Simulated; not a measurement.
Take a crystal in which Ti has been replaced by Zr on all its sites, with the cell rescaled by a rough guess (in some cases also distorted within its space group) and nothing relaxed:

```
Zr Os
1.0
     3.20001    0.00000    0.00000
     0.00000    3.20001    0.00000
     0.00000    0.00000    3.20001
Zr Os
1 1
Direct
  0.50000 0.50000 0.50000
  0.00000 0.00000 0.00000
```

Level of theory: DFT PBE, scalar-relativistic, plane waves, PAW.

Plane waves to 420 eV, a k mesh through Γ of 14×14×14 on the computed 2-atom cell and Gaussian smearing (0.10 eV); no spin polarisation.

Will this cell want to expand or contract, and how hard?

The pressure is 18.7 GPa (positive in compression), so the cell would expand.

Is it a metal on this mesh?

Yes, a band crosses the Fermi level.

What is its energy against the elements in their standard states?

-0.475 eV/atom at this unrelaxed geometry, with the elements in the same functional.

Spin-orbit coupling is left out, which matters for the bands of heavy elements.

Run times: 3 timed runs behind this (inputs of 2 atoms) took 8.5 to 11 s of wall time each, on one thread (processor not recorded). Among them: PBE single point, 8.5 s. The program was a development build.
